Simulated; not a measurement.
**TlF: equation of state**

One table from this session's results is given with a row withheld; the runs are named, their logs left out.

Method: DFT LDA, scalar-relativistic.

## The starting structure

The structure is tetragonal, space group P4/nmm (No. 129). The conventional cell has a = 3.783 Å, b = 3.783 Å, c = 6.123 Å, α = 90.00°, β = 90.00°, γ = 90.00°. Tl (site symmetry 4mm) is surrounded by 5 F at 2.43 to 2.76 Å. Around F (site symmetry 4mm) lie 5 Tl at 2.43 to 2.76 Å.

Structure file:

```cif
data_structure
_symmetry_space_group_name_H-M 'P 1'
_symmetry_Int_Tables_number 1
_cell_length_a 3.7828
_cell_length_b 3.7828
_cell_length_c 6.1231
_cell_angle_alpha 90.000
_cell_angle_beta 90.000
_cell_angle_gamma 90.000
_cell_volume 87.62
loop_
_atom_site_label
_atom_site_type_symbol
_atom_site_fract_x
_atom_site_fract_y
_atom_site_fract_z
_atom_site_occupancy
Tl1 Tl 0.50000 0.00000 0.25390 1
Tl2 Tl 0.00000 0.50000 0.74610 1
F1 F 0.50000 0.00000 0.85740 1
F2 F 0.00000 0.50000 0.14260 1
```

Atoms are numbered in the order of the input: Tl1, Tl2, F3, F4.

The first run:

input.yaml

```yaml
crystal:
  lattice:
    - [3.7317044085, 0.0, 0.0]
    - [0.0, 3.7317044085, 0.0]
    - [0.0, 0.0, 6.0403649906]
  atoms:
    - { symbol: Tl, position: [0.5, 0.0, 0.2539] }
    - { symbol: Tl, position: [0.0, 0.5, 0.7461] }
    - { symbol: F, position: [0.5, 0.0, 0.8574] }
    - { symbol: F, position: [0.0, 0.5, 0.1426] }
kpoints:
  mp_grid: { grid: [7, 7, 5] }
  band_path:
    path:
      - [0.0, 0.0, 0.0]
      - [0.0, 0.5, 0.0]
      - [0.5, 0.5, 0.0]
      - [0.0, 0.0, 0.0]
      - [0.0, 0.0, 0.5]
      - [0.0, 0.5, 0.5]
      - [0.5, 0.5, 0.5]
      - [0.0, 0.0, 0.5]
      - [0.0, 0.5, 0.0]
    npoints: 5
scf:
  occupations: { method: fermi_dirac, width: 0.03 }
hamiltonian:
  xc: lda
  pseudopotentials: { kind: all_electron, lapw: { basis_error: 0.0005 } }
output:
  forces: true
  stress: true
  eigenvalues: true
```

Launch:

```console
> dft run input.yaml --threads 1 --pin off --max-ram 4096MiB --backend cpu --events-out ev --progress --plain --runs-dir out
```

Among the steps run: Volume × 0.96, LAPW; Volume × 0.96, PAW; Volume × 0.96, crystal datasets; Volume × 0.99, LAPW; Volume × 0.99, PAW; Volume × 0.99, crystal datasets; Volume × 1.02, LAPW; Volume × 1.02, PAW; Volume × 1.02, crystal datasets; Volume × 1.06, LAPW; Volume × 1.06, PAW; Volume × 1.06, crystal datasets.

One of the session's tables, all rows but one given; the rest of the session is left out.

It belongs to the step «The equation of state». 

| method | volume (Å³/atom) | pressure (GPa) | gap on the k mesh (eV) | largest force (eV/Å) |
| --- | --- | --- | --- | --- |
| LAPW | 21.029 | -2.58 | 2.79 | 0.089 |
| LAPW | 21.686 | -3.64 | 2.85 | 0.277 |
| LAPW | 22.343 | -4.49 | 2.91 | 0.442 |
| LAPW | 23.219 | -5.39 | 2.97 | 0.631 |
| PAW | 21.029 | ? | ? | ? |
| PAW | 21.686 | -3.63 | 2.86 | 0.277 |
| PAW | 22.343 | -4.49 | 2.91 | 0.442 |
| PAW | 23.219 | -5.38 | 2.98 | 0.632 |
| crystal datasets | 21.029 | -2.58 | 2.79 | 0.089 |
| crystal datasets | 21.686 | -3.64 | 2.85 | 0.277 |
| crystal datasets | 22.343 | -4.49 | 2.91 | 0.441 |
| crystal datasets | 23.219 | -5.39 | 2.97 | 0.631 |

Q: Estimate the row for PAW, 21.029 from the others.

As computed: pressure (GPa): -2.58; gap on the k mesh (eV): 2.80; largest force (eV/Å): 0.090.

Limits of these values: Warnings in the runs' records: gradients without spin orbit, crystal datasets made.

Time and hardware: 12 timed runs behind this (inputs of 4 atoms) took 1.8 to 25 s of wall time each (median 4.4 s), on one thread of AMD EPYC 9R45 (Zen 5). The hosts were shared, and the program was a development build.
